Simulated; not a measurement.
# NaBH4 — Na-23 NMR of the central transition

Cell: a Materials Project structure (computed, not necessarily an observed phase).

```cif
data_NaBH4
_symmetry_space_group_name_H-M 'P-42_1c'
_symmetry_Int_Tables_number 114
_cell_length_a 4.2763
_cell_length_b 4.2763
_cell_length_c 5.7988
_cell_angle_alpha 90.000
_cell_angle_beta 90.000
_cell_angle_gamma 90.000
loop_
_atom_site_label
_atom_site_type_symbol
_atom_site_symmetry_multiplicity
_atom_site_Wyckoff_symbol
_atom_site_fract_x
_atom_site_fract_y
_atom_site_fract_z
Na Na 2 a 0.5000 0.5000 0.5000
B B 2 b 0.5000 0.5000 0.0000
H H 8 e 0.9914 0.2332 0.3793
```

One atom of each set is listed.

The numbers come from a DFT calculation (r2SCAN, plane waves and PAW, scalar-relativistic, 500 eV cutoff, Γ-centred 7×7×5 k-points, Fermi–Dirac smearing 0.02 eV).

Na-23 has I = 3/2 and Q = 104.0 mb (Pyykkö 2018); at 9.4 T its Larmor frequency is ν₀ = 105.9 MHz. Only the quadrupole interaction is simulated: positions count from each site's isotropic chemical shift, and J coupling is left out, as are shift anisotropy and dipolar coupling, which fast spinning averages.

Simulated pattern of one Na site (fast magic-angle spinning, Gaussian broadening 0.02 kHz):

| offset (kHz) | height |
| --- | --- |
| -0.5492 | 0 |
| -0.5276 | 4 |
| -0.5059 | 6 |
| -0.4842 | 6 |
| -0.4625 | 6 |
| -0.4409 | 6 |
| -0.4192 | 7 |
| -0.3975 | 7 |
| -0.3759 | 7 |
| -0.3542 | 11 |
| -0.3325 | 74 |
| -0.3109 | 75 |
| -0.2892 | 53 |
| -0.2675 | 47 |
| -0.2458 | 44 |
| -0.2242 | 43 |
| -0.2025 | 43 |
| -0.1808 | 44 |
| -0.1592 | 47 |
| -0.1375 | 53 |
| -0.1158 | 64 |
| -0.0941 | 100 |
| -0.0725 | 81 |
| -0.0508 | 3 |

**Question.** Which |C_Q| and η does the pattern imply?

**Answer.** The pattern spans 0.455 kHz before broadening and its centre of gravity is at -0.212 kHz, which fixes P_Q; the places of the horns and steps fix η. That gives P_Q = 0.948 MHz, |C_Q| = 0.948 MHz and η = 0.00. The sign of C_Q can't be read from the pattern.

An axis of threefold or higher order runs through Na, so V_zz lies along it and η is zero.

Time and hardware: the run behind this (12 atoms in its input) took 23 s of wall time on one thread of Arm Neoverse V2. The command was `dft run input.yaml --threads 1 --pin off --max-ram 2560MiB --backend cpu --events-out ev --progress --plain --runs-dir out`. The host was shared, so the time is rough. The program was a development build.
